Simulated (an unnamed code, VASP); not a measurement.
**Cu: VASP and the unnamed code over several settings**

```
Cu
1.0
     0.00000    1.81947    1.81947
     1.81947    0.00000    1.81947
     1.81947    1.81947    0.00000
Cu
1
Cartesian
  0.0000 0.0000 0.0000
```

Change from the starting cell: volume scaled by 1.02.

Single points on this cell with VASP 6.6.1 and the unnamed code. Each row is one pair of runs. Alike in all rows: spin: off; k mesh: 13 × 13 × 13; smearing: fermi-dirac, width 0.05 eV; VASP's potentials, cutoff: VASP PAW PBE potentials, release 64 (Cu), 520 eV.

| level | unnamed code's potentials, cutoff | gap on the k mesh at the Fermi level (eV), VASP | gap on the k mesh at the Fermi level (eV), the unnamed code | pressure (GPa), VASP | pressure (GPa), the unnamed code |
| --- | --- | --- | --- | --- | --- |
| PBE | unnamed-code PAW, 420 eV | none | none | -0.6 | -1.2 |
| PBE | SSSP precision PAW, 1225 eV | none | none | -0.6 | -1.1 |
| PBE | unnamed-code PAW polarizable, 420 eV | none | none | -0.6 | -1.2 |
| PBE | SPMS NC, 952 eV | none | none | -0.6 | -1.2 |
| PBE | PseudoDojo stringent (PBE files), 1415 eV | none | none | -0.6 | -1.4 |
| PBE | unnamed-code PAW earlier set, 700 eV | none | ? | -0.6 | ? |
| PBE | SSSP efficiency PAW, 1225 eV | none | none | -0.6 | -1.1 |
| PBE | JTH PAW, 1350 eV | none | none | -0.6 | -1.3 |

Fill in what the unnamed code gave in row 6.

gap on the k mesh at the Fermi level (eV): none; pressure (GPa): -1.2.

A gap of «none» marks a metal or a gap that the smearing closes.

Caveats: the pressure holds a Pulay correction of +0.6 GPa for the finite cutoff (unnamed code).

Wall times: PBE single point in the unnamed code (8 runs), 0.6 to 1.9 s each on 1 to 2 threads. They ran on various AMD EPYC, Arm Neoverse and Intel Xeon processors. The times give a sense of scale, and aren't a controlled comparison. The hosts were shared, and the unnamed code was a development build.
